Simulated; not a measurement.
Wanted: the native input for a run.

```
Task                : relaxation of cell and atoms
Functional          : PBEsol
Potentials or basis : built-in PAW
Cutoff              : 420 eV (not typed: the program's choice for these potentials)
k mesh              : 7 × 7 × 5
Occupations         : fermi-dirac, width 0.05 eV
Spin                : no spin polarisation
```

Ta2O5:

```
CELL_PARAMETERS angstrom
3.67700 0.00000 0.00000
0.00000 3.89700 0.00000
0.00000 0.00000 6.21700
ATOMIC_POSITIONS crystal
Ta 0.00000 0.00000 0.00000
Ta 0.50000 0.00000 0.50000
O 0.00000 0.50000 0.00000
O 0.50000 0.00000 0.00000
O 0.50000 0.50000 0.50000
O 0.00000 0.00000 0.68100
O 0.00000 0.00000 0.31900
```

The input as run:

input.yaml

```yaml
crystal:
  lattice:
    - [3.677, 0.0, 0.0]
    - [0.0, 3.897, 0.0]
    - [0.0, 0.0, 6.217]
  atoms:
    - { symbol: Ta, position: [0.0, 0.0, 0.0] }
    - { symbol: Ta, position: [0.5, 0.0, 0.5] }
    - { symbol: O, position: [0.0, 0.5, 0.0] }
    - { symbol: O, position: [0.5, 0.0, 0.0] }
    - { symbol: O, position: [0.5, 0.5, 0.5] }
    - { symbol: O, position: [0.0, 0.0, 0.681] }
    - { symbol: O, position: [0.0, 0.0, 0.319] }
hamiltonian:
  xc: pbesol
  pseudopotentials: { kind: paw }
kpoints:
  mp_grid: { grid: [7, 7, 5] }
scf:
  occupations: { method: fermi_dirac, width: 0.05 }
output:
  forces: true
  stress: true
  eigenvalues: true
relax:
  f_tol: 0.01
  max_steps: 40
  cell: { stress_tol: 0.05 }
```

Potentials or basis: built-in PAW.

The run is started by

```bash
$ dft run input.yaml --threads 4 --pin off --max-ram 11264MiB --backend cpu --events-out ev --progress --plain --runs-dir out
```

It gave:

The relaxed volume is 13.01 Å³/atom, the relaxed cell is a = 3.670 Å, b = 3.859 Å, c = 6.432 Å, α = 90.00°, β = 90.00°, γ = 90.00° and the space group after relaxing (to 0.05 Å) is Pmmm (No. 47). The energy gained by relaxing is 18.9 meV/atom, the ionic steps are 8 and the pressure after relaxing is 0.0 GPa. The band gap on the k mesh is 0.47 eV, indirect (least direct gap 0.68 eV).

Caveat: odd divisions of the mesh miss points on the zone boundary, where band edges often lie, so the gap on the mesh can be too wide; the plane-wave basis is chosen anew once the cell has moved, so the energies of steps on either side of that aren't comparable; the pressure holds a Pulay correction of +0.7 GPa for the finite cutoff; spin-orbit coupling is left out, which moves the levels of the heavy elements; the PAW data sets come from PBE, with cores solved anew for the run's functional, which leaves a small shift of forces and pressure.

Wall time 21 s on 4 threads of Arm Neoverse V2 (shared host), peak memory 0.46 GiB.
